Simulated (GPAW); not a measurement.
**ScPt3 in GPAW: convergence with k mesh**

Crystal: ScPt3.

```xyz
4
Lattice="3.9580 0.0000 0.0000 0.0000 3.9580 0.0000 0.0000 0.0000 3.9580" Properties=species:S:1:pos:R:3 pbc="T T T"
Pt    1.9790    1.9790    0.0000
Pt    1.9790    0.0000    1.9790
Pt    0.0000    1.9790    1.9790
Sc    0.0000    0.0000    0.0000
```

| Property | Result |
| --- | --- |
| Program | GPAW 26.7.0 |
| Task | convergence study |
| Functional | PBE |
| Potentials or basis | GPAW PAW data sets (gpaw-data 1.2.1), other valence |
| Cutoff | 600 eV |
| Basis | pw |
| k mesh | 2 × 2 × 2 |
| Occupations | fermi-dirac, width 0.05 eV |
| Spin | no spin polarisation |

These are the settings of the first run; the series varies k mesh, with any setting tied to it.

Hardware: 1 thread of Intel(R) Xeon(R) Platinum 8488C (Sapphire Rapids), with other jobs on the host.

```csv
k mesh,"energy less the tightest run, at zero smearing (meV/atom)",pressure (GPa),SCF cycles,CPU time (s),peak memory (GiB)
2 × 2 × 2,116.27,9.84,13,9.3,0.17
3 × 3 × 3,-29.85,7.21,11,8.3,0.17
4 × 4 × 4,0.70,8.26,11,15,0.18
5 × 5 × 5,-3.53,8.94,10,14,0.18
6 × 6 × 6,-3.04,8.32,10,26,0.19
7 × 7 × 7,2.00,8.21,11,26,0.19
9 × 9 × 9,0.00,8.51,11,45,0.22
```

Not settled before the last step: the energy (to 1 meV/atom), the pressure (to 0.1 GPa). Meshes of other sizes hit other points, so gaps and Fermi surfaces needn't settle smoothly. The tightest run that finished is the yardstick and may itself not be fully converged.

Spin-orbit coupling is left out, which matters for the levels of Pt.
